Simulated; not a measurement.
## What a change of settings does: BeCo

First run: DFT, PBE, all-electron LAPW, scalar-relativistic.

Command: `dft run input.yaml --threads 1 --pin off --max-ram 3072MiB --backend cpu --events-out ev --progress --plain --runs-dir out` It took 110 s on 1 thread of Arm Neoverse N1, with other jobs on the host, peak memory 0.49 GiB.

```yaml
crystal:
  lattice:
    - [2.606, 0.0, 0.0]
    - [0.0, 2.606, 0.0]
    - [0.0, 0.0, 2.606]
  atoms:
    - { symbol: Be, position: [-0.015, -0.015, -0.015] }
    - { symbol: Co, position: [0.515, 0.515, 0.515], spin: 2.0 }
magnetization:
  spin_polarized: true
kpoints:
  mp_grid: { grid: [11, 11, 11] }
scf:
  occupations: { method: fermi_dirac, width: 0.05 }
hamiltonian:
  xc: pbe
  pseudopotentials: { kind: all_electron, lapw: { basis_error: 0.001 } }
output:
  forces: true
  stress: true
  eigenvalues: true
  populations: true
```

The cell is entry 9008806 of the Crystallography Open Database, unrelaxed.

This run: one bond, the shortest of the undistorted cell, set to 2.121 Å.

It converges in 10 SCF iterations at a pressure of -1.41 GPa, largest force 1.040 eV/Å, cell moment 0.40 μB.

The input is then changed:

```diff
 scf:
-  occupations: { method: fermi_dirac, width: 0.05 }
+  occupations: { method: fermi_dirac, width: 0.005 }
 hamiltonian:
```

Question: Predict the outcome of the changed run.

Answer: It converges in 11 SCF iterations at a pressure of -1.49 GPa, largest force 1.037 eV/Å, cell moment 0.41 μB, free energy +4.5 meV/atom against the first run's. Results part of its log:
```
SCF 1 converged in 11 iterations: F = -38320.012513 eV  dr2 = 9.78e-12
SCF converged after 11 iterations
Magnetization: 0.4110 μB (10.7055 up, 10.2945 down)
Absolute magnetization: 0.4876 μB (∫|ρ↑−ρ↓|)
Spin contamination: 0.0032 ħ² per cell (⟨S²⟩ above its minimum at these occupations)
Per-site moments (μB) at R_I (Å): [(-0.014613335973532982, 0.8579969001158092), (0.44832528282702633, 1.2634535383986272)]
Free energy (F): -38320.012513 eV
Harris-Foulkes:  -38320.012513 eV  (|F-HF|=2.62e-10)
Internal energy: -38320.012325 eV  (E = F + TS)
E sigma→0 (E₀):  -38320.012419 eV
Entropy (-TS):   -0.000188 eV (-0.094 meV/atom)
Fermi energy:    14.888229 eV
--- Per-component energies (eV) ---
  E_band       = -446.554149
  E_kinetic    = 38880.917901
  E_xc         = -1704.642636
  E_electrostatic = -75496.287589  (all electrons and nuclei)
  E_smearing   = -0.000188  (= −TS)
  E_closure    = 0.000000  (closes the sum)
  E_atoms      = -38307.469977  (free atoms, spherical and without spin; not in F)
  Σ components = -38320.012513   (vs F -38320.012513, Δ=0.00e0)
  Basis errors (estimates in eV, not in F): energy 3.4e-4 per atom: plane waves 3.0e-4 (1.6e-4 summed), levels above the bands 0.0e0, relativity 4.8e-9, radial functions 3.5e-5, core shells 5.5e-10; eigenvalues (radial functions only) 1.8e-6; not estimated: angular momenta, meshes, grids; target (lapw.basis_error) 1.0e-3; muffin-tin radii Be 0.858 Å, Co 1.263 Å
--- Forces (eV/Å), atoms counted from 1 ---
  atom   1  Be     0.59897996     0.59897996     0.59897996
  atom   2  Co    -0.59897961    -0.59897961    -0.59897961
  max |Σ_I F_I| component: 3.52e-7 eV/Å
--- Stress (GPa, compression-positive) ---
       -1.487569       0.944762       0.944762
        0.944762      -1.487569       0.944762
        0.944762       0.944762      -1.487569
  P = ⅓ Tr σ = -1.4876 GPa (-14.876 kbar)
--- Band table (eV; the first three rows and the last of 292) ---
  k-point 0 ↑: bands = ["-83.8772", "-79.8341", "-43.0764", "-43.0764", "-43.0575", "5.3479", "12.0654", "12.0654", "14.5866", "14.5866", "14.5889", "22.5680", "22.5703", "22.5703", "29.9094", "29.9094"]
  k-point 1 ↑: bands = ["-83.8770", "-79.8333", "-43.0830", "-43.0757", "-43.0591", "5.5154", "12.0851", "12.1022", "14.4746", "14.4758", "14.5977", "21.6357", "22.8386", "22.8514", "29.9241", "30.9204"]
  k-point 2 ↑: bands = ["-83.8767", "-79.8312", "-43.1045", "-43.0737", "-43.0592", "6.0061", "12.1053", "12.2023", "14.1981", "14.1994", "14.6185", "19.8116", "23.5840", "23.6007", "29.9691", "32.7688"]
  k-point 145 ↓: bands = ["-83.8883", "-79.2828", "-42.6497", "-42.6472", "-42.6470", "11.1449", "11.2495", "11.2528", "15.6565", "15.6570", "19.6733", "20.8308", "20.9362", "22.7306", "23.1156", "23.8767"]
--- Löwdin populations: 2 sites ---
  site symbol       q [e]    m [muB]
     0     Be      3.0530    -0.0102
     1     Co     27.2020     0.4478
  spilling = 0.024031 (of n_electrons = 31.000000)
```
